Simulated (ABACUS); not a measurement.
Th under changes of volume

One of the cells (35.408 Å³/atom); the others are scaled copies at fixed shape and fractional positions:

```
Th
1.0
    -2.06861    2.06861    2.06861
     2.06861   -2.06861    2.06861
     2.06861    2.06861   -2.06861
Th
1
Direct
  0.00000 0.00000 0.00000
```

This isn't the form of Th at room conditions, which is fcc.

| Quantity | Value |
| --- | --- |
| Program | ABACUS 3.10.1 |
| Functional | PBE |
| Potentials or basis | PseudoDojo NC SR 0.4.1 PBE standard, unnamed-code NC actinides |
| Cutoff | 1361 eV |
| Density cutoff | 5442 eV |
| Basis | DZP LCAO (the cutoffs set its grid) |
| k mesh | 9 × 9 × 9 |
| Occupations | fermi-dirac, width 0.05 eV |
| Spin | no spin polarisation |

```tsv
volume (Å³/atom)	energy over the lowest point (meV/atom)	pressure (GPa)
33.325	0.00	-0.7
34.019	?	?
34.713	16.06	-2.6
35.408	29.52	-3.5
36.102	46.66	-4.3
36.796	67.08	-5.0
```

Question: What does the run at 34.019 Å³/atom give?

Answer: Energy over the lowest point 5.95 meV/atom; pressure -1.7 GPa.

Worked out: A Birch-Murnaghan fit of order 3 (a polynomial in V^(-2/3)) to the other rows has its minimum at 32.55 Å³/atom, just outside them, with B0 = V·E''(V) = 41 GPa (rough, since the energies scatter). It gives 6.16 meV/atom at 34.019 Å³/atom, against the run's 5.95, and -dE/dV = -1.9 GPa, against -1.7.

Energies are extrapolated to zero smearing.

Caveats: the atomic orbitals were generated for these runs and aren't a published set; the basis of atomic orbitals isn't converged, which shifts pressures, moduli and gaps.

Cost: 6 timed runs behind this (PBE equation of state) took 7.4 to 9.5 s of wall time each (median 8.4 s), on 4 MPI ranks of Intel Xeon Platinum 8375C (Ice Lake). Launch command: `OMP_NUM_THREADS=1 mpirun -np 4 abacus > log`. The hosts were shared with other jobs.
